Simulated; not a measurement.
# Na3PaF8 (I4/mmm): other levels of theory at one geometry

Aim: keep the cell of Na3PaF8 (I4/mmm) fixed and change the level of theory, to see how the gap and the pressure move.

Computed with an electronic-structure code (DFT at several levels, plane waves, PAW, unless a step's input says otherwise).

### Step 1. The system as given

The structure is tetragonal, space group I4/mmm (No. 139). The conventional cell has a = 5.539 Å, b = 5.539 Å, c = 11.034 Å, α = 90.00°, β = 90.00°, γ = 90.00°. Na (site symmetry -4m2) has 8 F at 2.46 Å as nearest neighbours. Na (site symmetry 4/mmm) is surrounded by 8 F at 2.46 Å. Pa (site symmetry 4/mmm) has 8 F at 2.22 Å as nearest neighbours. F (site symmetry m) has 1 Pa at 2.22 Å and 3 Na at 2.46 Å as nearest neighbours.

Structure file:

```cif
data_structure
_symmetry_space_group_name_H-M 'P 1'
_symmetry_Int_Tables_number 1
_cell_length_a 6.7657
_cell_length_b 6.7657
_cell_length_c 6.7657
_cell_angle_alpha 131.675
_cell_angle_beta 131.675
_cell_angle_gamma 70.744
_cell_volume 169.25
loop_
_atom_site_label
_atom_site_type_symbol
_atom_site_fract_x
_atom_site_fract_y
_atom_site_fract_z
_atom_site_occupancy
Na1 Na 0.75000 0.25000 0.50000 1
Na2 Na 0.25000 0.75000 0.50000 1
Na3 Na 0.50000 0.50000 0.00000 1
Pa1 Pa 0.00000 0.00000 0.00000 1
F1 F 0.34797 0.34797 0.46325 1
F2 F 0.34797 0.88472 0.00000 1
F3 F 0.88472 0.88472 0.53675 1
F4 F 0.88472 0.34797 0.00000 1
F5 F 0.65203 0.11528 0.00000 1
F6 F 0.65203 0.65203 0.53675 1
F7 F 0.11528 0.65203 0.00000 1
F8 F 0.11528 0.11528 0.46325 1
```

This cell comes from an earlier session at PBE: 14.104 Å³/atom at 0.00 GPa, on a 6×6×6 mesh, gap on the mesh 4.25 eV.

Levels to run: PBE+SOC; r²SCAN; PBEsol; LDA. Hardware: 8 threads of an x86-64 CPU, shared host.

### Step 2. PBE+SOC

Input file input.yaml:

```yaml
crystal:
  lattice:
    - [-2.7694096674, 2.7694096674, 5.5168524223]
    - [2.7694096674, -2.7694096674, 5.5168524223]
    - [2.7694096674, 2.7694096674, -5.5168524223]
  atoms:
    - { symbol: Na, position: [0.75, 0.25, 0.5] }
    - { symbol: Na, position: [0.25, 0.75, 0.5] }
    - { symbol: Na, position: [0.5, 0.5, 0.0] }
    - { symbol: Pa, position: [0.0, 0.0, 0.0] }
    - { symbol: F, position: [0.3479742032, 0.3479742032, 0.4632514036] }
    - { symbol: F, position: [0.3479742032, 0.8847227995, 0.0] }
    - { symbol: F, position: [0.8847227995, 0.8847227995, 0.5367485964] }
    - { symbol: F, position: [0.8847227995, 0.3479742032, 0.0] }
    - { symbol: F, position: [0.6520257968, 0.1152772005, 0.0] }
    - { symbol: F, position: [0.6520257968, 0.6520257968, 0.5367485964] }
    - { symbol: F, position: [0.1152772005, 0.6520257968, 0.0] }
    - { symbol: F, position: [0.1152772005, 0.1152772005, 0.4632514036] }
basis:
  ecutwfc: 420
  ecutrho_ratio: 4
kpoints:
  mp_grid: { grid: [6, 6, 6] }
hamiltonian:
  xc: pbe
scf:
  occupations: { method: gaussian, width: 0.05 }
output:
  forces: true
  stress: true
  eigenvalues: true
  populations: true
  hubbard: { sites: [{ species: Pa, l: f }] }
  dos: { projected: true, de: 0.02 }
magnetization:
  noncollinear: true
  spin_orbit: true
```

The program printed (excerpt; [...] marks lines left out):

```text
Warning: RAYON_NUM_THREADS=8 ignored (pool sized by the plan → 8); use --threads N
Pa: projections on atomic orbitals take those of the free atom [Xe 4f14 5d10] 5f2 6s2 6p6 6d1 7s2, of charge +0.00 (hamiltonian.pseudopotentials.projection_atoms); the dataset's partial waves leave at most 6.3e-5 of an orbital's norm unspanned inside its sphere
[...]
Pseudopotentials: kind: paw_fr
Pseudopotential: Na, paw_fr, valence charge 9, recommended cutoff 420 eV (normal), Na.paw#standard-fr
Pseudopotential: Pa, paw_fr, valence charge 13, recommended cutoff 420 eV (normal), Pa.paw#standard-fr
Pseudopotential: F, paw_fr, valence charge 7, recommended cutoff 420 eV (normal), F.paw#standard-fr
Functional definition: PBE
[...]
non-collinear run that drives no moment, with spin-orbit: no starting moment large enough to seed its density (crystal.atoms[].spin), no starting occupations that ask for one, no magnetisation constraint and no magnetic field, so the semilocal B_xc is pinned to zero
Crystal: 12 atoms, lattice volume = 169.249 Å³
Basis set: ecut = 420 eV, 3339 PW (Γ), exchange–correlation on 96×96×96 points (8 copies of the dense FFT grid, shifted against one another)
Bands: 120, of which v1, the nominal top of the filled ones, is band 96 counted from 1 (95 counted from 0)
Symmetry: 16 space group operations + 16 with time reversal
Magnetic group: BNS 139.532 (UNI 1192), of the structure as read, at distance tolerance 5.5e-5 Å
k-points: 30 of 216
[...]
Fermi energy:    4.015356 eV
[...]
--- Forces (eV/Å), atoms counted from 1 ---
  atom   1  Na     0.00000000     0.00000000     0.00000000
  atom   2  Na     0.00000000    -0.00000000     0.00000000
  atom   3  Na     0.00000000     0.00000000     0.00000000
  atom   4  Pa     0.00000000     0.00000000    -0.00000000
  atom   5  F     -0.01899895    -0.01899895    -0.01905991
  atom   6  F      0.01899895    -0.01899895    -0.01905991
  atom   7  F      0.01899895     0.01899895    -0.01905991
  atom   8  F     -0.01899895     0.01899895    -0.01905991
[...]
--- Stress (GPa, compression-positive) ---
       -0.176090       0.000000       0.000000
        0.000000      -0.176090      -0.000000
        0.000000      -0.000000      -0.175993
  P = ⅓ Tr σ = -0.1761 GPa (-1.761 kbar)
--- Band table (eV; the first three rows and the last of 30) ---
[...]
--- Löwdin populations: 12 sites ---
  site symbol       q [e]
     0     Na      8.2015
     1     Na      8.2015
     2     Na      8.1998
     3     Pa     11.5879
     4      F      7.4436
     5      F      7.4436
     6      F      7.4436
     7      F      7.4436
     8      F      7.4436
     9      F      7.4436
    10      F      7.4436
    11      F      7.4436
  spilling = 0.002715 (of n_electrons = 96.000000)
--- Occupation matrices: 1 shell (Löwdin-built; ε = 2.00e-2, provisional) ---
  Pa3 f_5F: site group D4h (4/mmm)
  Pa3 f_5F spinor Tr n = 1.4070  λ = 0.078 0.078 0.078 0.078 0.079 0.079 0.082 0.082 0.111 0.111 0.111 0.111 0.164 0.164  [8× z(x2-y2) 0.24 (T2u 0.73) E1/2u(0.50) | 4× z3 0.32 (T1u 0.97) E1/2u(0.50) | 2× xyz 0.99 (A2u 0.99) E3/2u(1.00)]
  Tr n, λ and their labels are of the run-group-symmetrised matrices; stabiliser: 32 of 32 elements of G0×{1,Θ} (closed), max defect 5.1e-16 at τ = 4.2e-3
```

It took 32 s on 8 threads of an x86-64 CPU, shared host; peak memory 2.7 GiB.

In short: volume 14.104 Å³/atom, pressure -0.18 GPa, gap on the mesh 4.09 eV.

States per cell in windows of 1 eV (zero at the valence-band top), total and by projection:

| from | to | total | F 2p | Pa 5f | Na 3s |
| --- | --- | --- | --- | --- | --- |
| -7 | -6 | 0.00 | 0.00 | 0.00 | 0.00 |
| -6 | -5 | 0.00 | 0.00 | 0.00 | 0.00 |
| -5 | -4 | 0.00 | 0.00 | 0.00 | 0.00 |
| -4 | -3 | 0.01 | 0.01 | 0.00 | 0.00 |
| -3 | -2 | 16.61 | 14.42 | 0.39 | 0.17 |
| -2 | -1 | 12.46 | 11.49 | 0.59 | 0.15 |
| -1 | 0 | 18.92 | 18.11 | 0.33 | 0.02 |
| 0 | 1 | 0.00 | 0.00 | 0.00 | 0.00 |
| 1 | 2 | 0.00 | 0.00 | 0.00 | 0.00 |
| 2 | 3 | 0.00 | 0.00 | 0.00 | 0.00 |
| 3 | 4 | 0.00 | 0.00 | 0.00 | 0.00 |
| 4 | 5 | 12.00 | 0.97 | 10.77 | 0.03 |
| 5 | 6 | 2.00 | 0.26 | 1.67 | 0.00 |
| 6 | 7 | 0.00 | 0.00 | 0.00 | 0.00 |
| 7 | 8 | 0.43 | 0.02 | 0.00 | 0.20 |

The projection uses the shells of the potentials' files: it has no valence p orbitals on Na, so such weight is missing from the shares.

The shells' filling, with natural orbitals sorted by occupation:

```csv
shell,channel,electrons,over 0.8,0.2 to 0.8,under 0.2
Pa 5f (atom 4),both spins,1.41,0,0,14
```

### Step 3. r²SCAN

input.yaml: that of step 2 with these lines changed.

```diff
@@ -19,3 +19,3 @@
 basis:
-  ecutwfc: 420
+  ecutwfc: 500
   ecutrho_ratio: 4
@@ -24,3 +24,3 @@
 hamiltonian:
-  xc: pbe
+  xc: r2scan
 scf:
@@ -33,5 +33 @@
   hubbard: { sites: [{ species: Pa, l: f }] }
-  dos: { projected: true, de: 0.02 }
-magnetization:
-  noncollinear: true
-  spin_orbit: true
```

The program printed (excerpt; [...] marks lines left out):

```text
Warning: RAYON_NUM_THREADS=8 ignored (pool sized by the plan → 8); use --threads N
Pa: projections on atomic orbitals take those of the free atom [Xe 4f14 5d10] 5f2 6s2 6p6 6d1 7s2, of charge +0.00 (hamiltonian.pseudopotentials.projection_atoms); the dataset's partial waves leave at most 6.5e-5 of an orbital's norm unspanned inside its sphere
[...]
Pseudopotentials: kind: paw
Pseudopotential: Na, paw, valence charge 9, recommended cutoff 500 eV (meta_gga), Na.paw
Pseudopotential: Pa, paw, valence charge 13, recommended cutoff 500 eV (meta_gga), Pa.paw
Pseudopotential: F, paw, valence charge 7, recommended cutoff 500 eV (meta_gga), F.paw
Functional definition: r2SCAN
[...]
Crystal: 12 atoms, lattice volume = 169.249 Å³
Basis set: ecut = 500 eV, 4325 PW (Γ), exchange–correlation on 200×200×200 points (64 copies of the dense FFT grid, shifted against one another)
[...]
       -3.074146       0.000000       0.000000
        0.000000      -3.074146       0.000000
        0.000000       0.000000      -3.037966
  P = ⅓ Tr σ = -3.0621 GPa (-30.621 kbar)
--- Band table (eV; the first three rows and the last of 30) ---
[...]
--- Löwdin populations: 12 sites ---
  site symbol       q [e]
     0     Na      8.1906
     1     Na      8.1906
     2     Na      8.1889
     3     Pa     11.4580
     4      F      7.4639
     5      F      7.4639
     6      F      7.4639
     7      F      7.4639
     8      F      7.4639
     9      F      7.4639
    10      F      7.4639
    11      F      7.4639
  spilling = 0.002714 (of n_electrons = 96.000000)
--- Occupation matrices: 1 shell (Löwdin-built; ε = 2.00e-2, provisional) ---
  Pa3 f_5F: site group D4h (4/mmm)
  Pa3 f_5F -      Tr n = 0.6741  λ = 0.073 0.073 0.073 0.097 0.097 0.097 0.162  [3× z(x2-y2) 0.33 (T2u 1.00) Eu(0.67) | 3× z3 0.33 (T1u 1.00) Eu(0.67) | xyz 1.00 (A2u 1.00) B1u(1.00)]
  Tr n, λ and their labels are of the run-group-symmetrised matrices; stabiliser: 32 of 32 elements of G0×{1,Θ} (closed), max defect 3.5e-16 at τ = 4.2e-3
```

It took 19 s on 8 threads of an x86-64 CPU, shared host; peak memory 1.4 GiB.

This gives: volume 14.104 Å³/atom, pressure -3.06 GPa, mesh gap 4.80 eV.

### Step 4. PBEsol

input.yaml: that of step 3 with these lines changed.

```diff
@@ -19,3 +19,3 @@
 basis:
-  ecutwfc: 500
+  ecutwfc: 420
   ecutrho_ratio: 4
@@ -24,3 +24,3 @@
 hamiltonian:
-  xc: r2scan
+  xc: pbesol
 scf:
```

The program printed (excerpt; [...] marks lines left out):

```text
Warning: RAYON_NUM_THREADS=8 ignored (pool sized by the plan → 8); use --threads N
Pa: projections on atomic orbitals take those of the free atom [Xe 4f14 5d10] 5f2 6s2 6p6 6d1 7s2, of charge +0.00 (hamiltonian.pseudopotentials.projection_atoms); the dataset's partial waves leave at most 6.5e-5 of an orbital's norm unspanned inside its sphere
[...]
[... 1 set-up line as earlier in the session ...]
Pseudopotential: Na, paw, valence charge 9, recommended cutoff 420 eV (normal), Na.paw
Pseudopotential: Pa, paw, valence charge 13, recommended cutoff 420 eV (normal), Pa.paw
Pseudopotential: F, paw, valence charge 7, recommended cutoff 420 eV (normal), F.paw
Functional definition: PBEsol
[...]
Crystal: 12 atoms, lattice volume = 169.249 Å³
Basis set: ecut = 420 eV, 3339 PW (Γ), exchange–correlation on 96×96×96 points (8 copies of the dense FFT grid, shifted against one another)
[...]
       -3.025805       0.000000       0.000000
        0.000000      -3.025805      -0.000000
        0.000000       0.000000      -2.997136
  P = ⅓ Tr σ = -3.0162 GPa (-30.162 kbar)
--- Band table (eV; the first three rows and the last of 30) ---
[...]
--- Löwdin populations: 12 sites ---
  site symbol       q [e]
     0     Na      8.2049
     1     Na      8.2049
     2     Na      8.2030
     3     Pa     11.6653
     4      F      7.4314
     5      F      7.4314
     6      F      7.4314
     7      F      7.4314
     8      F      7.4314
     9      F      7.4314
    10      F      7.4314
    11      F      7.4314
  spilling = 0.002816 (of n_electrons = 96.000000)
--- Occupation matrices: 1 shell (Löwdin-built; ε = 2.00e-2, provisional) ---
  Pa3 f_5F: site group D4h (4/mmm)
  Pa3 f_5F -      Tr n = 0.7199  λ = 0.082 0.082 0.082 0.102 0.102 0.102 0.168  [3× z(x2-y2) 0.33 (T2u 1.00) Eu(0.67) | 3× z3 0.33 (T1u 1.00) Eu(0.67) | xyz 1.00 (A2u 1.00) B1u(1.00)]
  Tr n, λ and their labels are of the run-group-symmetrised matrices; stabiliser: 32 of 32 elements of G0×{1,Θ} (closed), max defect 3.9e-16 at τ = 4.2e-3
```

Run time: 4.9 s. Hardware: 8 threads of an x86-64 CPU, shared host; peak memory 0.92 GiB.

This gives: volume 14.104 Å³/atom, pressure -3.02 GPa, gap on the mesh 4.25 eV.

### Step 5. LDA

input.yaml: that of step 4 with these lines changed.

```diff
@@ -24,3 +24,3 @@
 hamiltonian:
-  xc: pbesol
+  xc: lda
 scf:
```

The program printed (excerpt; [...] marks lines left out):

```text
Warning: RAYON_NUM_THREADS=8 ignored (pool sized by the plan → 8); use --threads N
Pa: projections on atomic orbitals take those of the free atom [Xe 4f14 5d10] 5f2 6s2 6p6 6d1 7s2, of charge +0.00 (hamiltonian.pseudopotentials.projection_atoms); the dataset's partial waves leave at most 6.5e-5 of an orbital's norm unspanned inside its sphere
[...]
[... 4 set-up lines as earlier in the session ...]
Functional definition: SPW92
[...]
Crystal: 12 atoms, lattice volume = 169.249 Å³
Basis set: ecut = 420 eV, 3339 PW (Γ)
Bands: 60, of which v1, the nominal top of the filled ones, is band 48 counted from 1 (47 counted from 0)
Symmetry: 16 space group operations
[...]
--- Stress (GPa, compression-positive) ---
       -6.762926       0.000000       0.000000
        0.000000      -6.762926       0.000000
        0.000000       0.000000      -6.724591
  P = ⅓ Tr σ = -6.7501 GPa (-67.501 kbar)
--- Band table (eV; the first three rows and the last of 30) ---
[...]
--- Löwdin populations: 12 sites ---
  site symbol       q [e]
     0     Na      8.2142
     1     Na      8.2142
     2     Na      8.2123
     3     Pa     11.6859
     4      F      7.4238
     5      F      7.4238
     6      F      7.4238
     7      F      7.4238
     8      F      7.4238
     9      F      7.4238
    10      F      7.4238
    11      F      7.4238
  spilling = 0.002944 (of n_electrons = 96.000000)
--- Occupation matrices: 1 shell (Löwdin-built; ε = 2.00e-2, provisional) ---
  Pa3 f_5F: site group D4h (4/mmm)
  Pa3 f_5F -      Tr n = 0.7187  λ = 0.082 0.082 0.082 0.101 0.101 0.102 0.168  [6× z3 0.17 (T1u 0.50) Eu(0.67) | xyz 1.00 (A2u 1.00) B1u(1.00)]
  Tr n, λ and their labels are of the run-group-symmetrised matrices; stabiliser: 32 of 32 elements of G0×{1,Θ} (closed), max defect 4.1e-16 at τ = 4.2e-3
```

It took 4.6 s on 8 threads of an x86-64 CPU, shared host; peak memory 0.88 GiB.

Read off: volume 14.104 Å³/atom, pressure -6.75 GPa, mesh gap 4.22 eV.

### Step 6. The ladder

| level | mesh | gap on the mesh (eV) | pressure (GPa) | time |
| --- | --- | --- | --- | --- |
| PBE | 6×6×6 | 4.25 | 0.0 | 18 s* |
| LDA | 6×6×6 | 4.22 | -6.8 | 4.6 s |
| PBEsol | 6×6×6 | 4.25 | -3.0 | 4.9 s |
| PBE+SOC | 6×6×6 | 4.09 | -0.2 | 32 s* |
| r²SCAN | 6×6×6 | 4.80 | -3.1 | 19 s |

Times are on 8 threads of an x86-64 CPU, shared host. * Includes bands or densities of states.

The pressure runs from -6.8 GPa (LDA) to 0.0 GPa (PBE); a negative pressure means that level wants a smaller cell, a positive one a larger cell. The gap is widest with r²SCAN (4.80 eV) and narrowest with PBE+SOC (4.09 eV). Spin–orbit coupling alone moves the gap by -0.16 eV. Total energies of different levels have different zeros and can't be compared.
